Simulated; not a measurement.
## Clamped-ion strain scan in InP

These are results of an electronic-structure code, DFT r2SCAN, scalar-relativistic, plane waves, PAW, not measurements. Cutoff 500 eV, Γ-centred 8×8×8 k-points, Gaussian smearing of 0.05 eV. No spin polarisation. Energies are free energies at this smearing, counted from the undisturbed cell; pressure is positive in compression.

The starting cell (as given, not relaxed at this level; it stands at 1.7 GPa):

```
In P
1.0
     0.00000    2.93050    2.93050
     2.93050    0.00000    2.93050
     2.93050    2.93050    0.00000
In P
1 1
Direct
  0.00000 0.00000 0.00000
  0.75000 0.75000 0.75000
```

The cell is strained by ε times the Voigt pattern (0, 0, 0, 0, 1, 0) (xx, yy, zz, yz, xz, xy; engineering shear) with fractional coordinates fixed.

| ε | ΔE (meV/atom) |
| --- | --- |
| -0.0400 | 9.5 |
| -0.0200 | 2.4 |
| 0.0000 | 0.0 |
| 0.0050 | 0.2 |
| 0.0100 | 0.6 |
| 0.0150 | 1.3 |
| 0.0250 | 3.7 |
| 0.0300 | 5.4 |
| 0.0350 | 7.3 |

By symmetry 0.0400 repeats -0.0400, -0.0300 repeats 0.0300, 0.0200 repeats -0.0200, -0.0100 repeats 0.0100 in energy, with the opposite slope along the path.

Timing: 8 of the runs behind this (r2SCAN single point; inputs of 2 atoms) needed 8.3 to 17 s of wall time each (median 12 s), on one thread of Arm Neoverse V2 or Intel Xeon at 2.7 GHz. The hosts were shared, and the program was a development build.
